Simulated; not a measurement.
# NiHO2 under changes of volume

One of the cells (8.796 Å³/atom); the others are scaled copies at fixed shape and fractional positions:

```
CELL_PARAMETERS angstrom
2.97856 0.00000 0.00000
-1.48928 2.57951 0.00000
0.00000 0.00000 4.57925
ATOMIC_POSITIONS crystal
Ni 0.33333 0.66667 0.00710
O 0.66667 0.33333 0.22883
O 0.00000 0.00000 0.79053
H 0.66667 0.33333 0.44356
```

The cell comes from a database or a generator and needn't be the stable form of this composition.

| Quantity | Value |
| --- | --- |
| Program | unnamed code |
| Functional | PBE |
| Potentials or basis | built-in PAW |
| Cutoff | 420 eV (not typed: the program's choice for these potentials) |
| k mesh | 10 × 10 × 6 |
| Occupations | fermi-dirac, width 0.05 eV |
| Spin | collinear spin, ferromagnetic start |
| Starting moments | [1.0, 0.0, 0.0, 0.0] μB |

| volume (Å³/atom) | energy over the lowest point (meV/atom) | pressure (GPa) | largest force (eV/Å) |
| --- | --- | --- | --- |
| 8.268 | 3.39 | 5.1 | 1.057 |
| 8.444 | 0.00 | 1.2 | 0.731 |
| 8.620 | 0.59 | -2.2 | 0.707 |
| 8.796 | 4.75 | -5.3 | 0.877 |
| 8.972 | 12.17 | -8.1 | 1.032 |
| 9.148 | ? | ? | ? |
| 9.324 | 35.25 | -12.7 | 1.302 |

Q: What does the run at 9.148 Å³/atom give?

A: Energy over the lowest point 22.41 meV/atom; pressure -10.5 GPa; largest force 1.173 eV/Å.

Worked out: A Birch-Murnaghan fit of order 3 (a polynomial in V^(-2/3)) to the other rows has its minimum at 8.50 Å³/atom with B0 = V·E''(V) = 169 GPa and B' = 4.3 at fixed shape and positions, which overstates the stiffness. It gives 22.42 meV/atom at 9.148 Å³/atom, against the run's 22.41, and -dE/dV = -10.6 GPa, against -10.5.

Energies are extrapolated to zero smearing.

Caveats: a cell with one magnetic atom can't hold antiferromagnetic order, which such compounds often take; forces of over 1 eV/Å show positions far from the minimum, so gaps and moduli don't describe the material at rest (some runs).

Run times: 7 timed runs behind this (PBE single point; inputs of 4 atoms) took 8.6 to 11 s of wall time each (median 9.5 s), on 2 threads of Arm Neoverse V1. Launch command: `dft run input.yaml --threads 2 --pin off --max-ram 5120MiB --backend cpu --events-out ev --progress --plain --runs-dir out`. The hosts were shared, and the program was a development build.
